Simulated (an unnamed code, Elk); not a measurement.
**Bands of La**

```xyz
1
Lattice="-2.1238 2.1238 2.1238 2.1238 -2.1238 2.1238 2.1238 2.1238 -2.1238" Properties=species:S:1:pos:R:3 pbc="T T T"
La    0.0000    0.0000    0.0000
```

The cell is the one relaxed in the Materials Project (mp-10023), not relaxed further here; entries there can be hypothetical.

No spin–orbit coupling, which matters for the heavy atoms here.

Method: DFT, PBE, all-electron APW+lo, Dirac cores, scalar-relativistic bands in Elk 11.2.3 with local patches.

The runs use a Γ-centred 10×10×10 k mesh, Fermi–Dirac smearing of 0.0272 eV, R·Kmax = 8 on the mean sphere radius, lmax = 10, no spin polarisation; local orbitals for empty d or f shells were added to the species files; the unnamed code's LAPW agrees with Elk's plain run of this crystal in finding no gap (where the two part, Elk's levels and gaps are left out).

Points in fractions of the reciprocal vectors of this cell: Γ (0, 0, 0), H (0.5, -0.5, 0.5), N (0, 0, 0.5), P (0.25, 0.25, 0.25). The path runs Γ–H–N–Γ–P–H–P–N. Energies are in eV from the Fermi level; (×n) counts levels within 4 meV of each other, which need not be degenerate by symmetry.

Problem. List the levels at H between -20 and 1.5 eV.

Solution. -16.80 (×3), -1.81 (×2).

Problem. List the levels at P between -20 and 1.5 eV.

Solution. -16.61 (×3), 0.39 (×3).

Problem. List the levels at Γ between -20 and 1.5 eV.

Solution. -15.95 (×3), -3.24, 1.44 (×6).

Problem. What is the band gap?

Solution. none: with an odd electron count and no spin polarisation the bands can't all be full, a metal in this set-up.

Wall time: unnamed code, 4.5 s on one thread of Intel Xeon Platinum 8488C (Sapphire Rapids). Time covers all that its run computed. The hosts were shared with other jobs. The unnamed code was a development build.
